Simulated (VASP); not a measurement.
## AlHO2: electric field gradients with PBE

The system is AlHO2.

```
Al H O
1.0
     9.33600    0.00000    0.00000
     0.00000    2.81800    0.00000
     0.00000    0.00000    4.32800
Al H O
4 4 8
Direct
  0.85680 0.25000 0.04520
  0.14320 0.75000 0.95480
  0.64320 0.75000 0.54520
  0.35680 0.25000 0.45480
  0.11000 0.25000 0.38000
  0.89000 0.75000 0.62000
  0.39000 0.75000 0.88000
  0.61000 0.25000 0.12000
  0.19800 0.25000 0.70800
  0.80200 0.75000 0.29200
  0.30200 0.75000 0.20800
  0.69800 0.25000 0.79200
  0.05400 0.25000 0.20080
  0.94600 0.75000 0.79920
  0.44600 0.75000 0.70080
  0.55400 0.25000 0.29920
```

* Program: VASP 6.6.1
* Task: electric field gradients
* Functional: PBE
* Potentials or basis: VASP PAW PBE potentials, release 64 (Al, H, O)
* Cutoff: 520 eV
* k mesh: 3 × 7 × 5
* Occupations: fermi-dirac, width 0.02 eV
* Spin: no spin polarisation
* Dipole correction: no
* Further INCAR settings: LREAL = Auto; ALGO = Fast; EDIFF = 1e-08; NBANDS = 46

* Pressure: 18.8 GPa
* Largest force: 3.564 eV/Å
* Band gap on the k mesh: 6.26 eV, direct

Forces on the atoms (eV/Å):
```
Al   0.369  0.000  0.468
Al  -0.369  0.000 -0.468
Al  -0.369  0.000  0.468
Al   0.369  0.000 -0.468
H    0.747  0.000  3.485
H   -0.747  0.000 -3.485
H   -0.747  0.000  3.485
H    0.747  0.000 -3.485
O    0.400  0.000 -0.166
O   -0.400  0.000  0.166
O   -0.400  0.000 -0.166
O    0.400  0.000  0.166
O   -1.151  0.000 -3.042
O    1.151  0.000  3.042
O    1.151  0.000 -3.042
O   -1.151  0.000  3.042
```

Stress tensor (GPa, compression positive):
```
18.16  0.00  0.00
 0.00 11.12  0.00
 0.00  0.00 27.21
```

Levels at points of the mesh, in eV from the valence-band top:
```tsv
k point	band 28	band 29	band 30	band 31	band 32	band 33	band 34	band 35	band 36	band 37
(0.00, 0.00, 0.00)	-0.79	-0.69	-0.50	-0.23	0.00	6.26	8.56	8.97	9.21	9.40
```

Electric field gradients, principal values (V/Å²):
```tsv
atom	Vxx	Vyy	Vzz
1 Al	0.126	9.336	-9.462
2 Al	0.126	9.336	-9.462
3 Al	0.126	9.336	-9.462
4 Al	0.126	9.336	-9.462
5 H	-22.864	-23.827	46.690
6 H	-22.864	-23.827	46.690
7 H	-22.864	-23.827	46.690
8 H	-22.864	-23.827	46.690
9 O	10.649	23.423	-34.071
10 O	10.649	23.423	-34.071
11 O	10.649	23.423	-34.071
12 O	10.649	23.423	-34.071
13 O	-36.852	-37.689	74.540
14 O	-36.852	-37.689	74.540
15 O	-36.852	-37.689	74.540
16 O	-36.852	-37.689	74.540
```

Wall time 4.4 min on 1 thread of Intel(R) Xeon(R) Platinum 8488C (Sapphire Rapids), on a shared host, peak memory 0.25 GiB.

Caveat: so large a pressure means that the cell lies far from this level's equilibrium, or that cutoff or potentials fall short; an odd mesh through Γ misses points on the zone boundary, where band edges often lie; forces of over 1 eV/Å show positions far from the minimum, so gaps and moduli don't describe the material at rest.
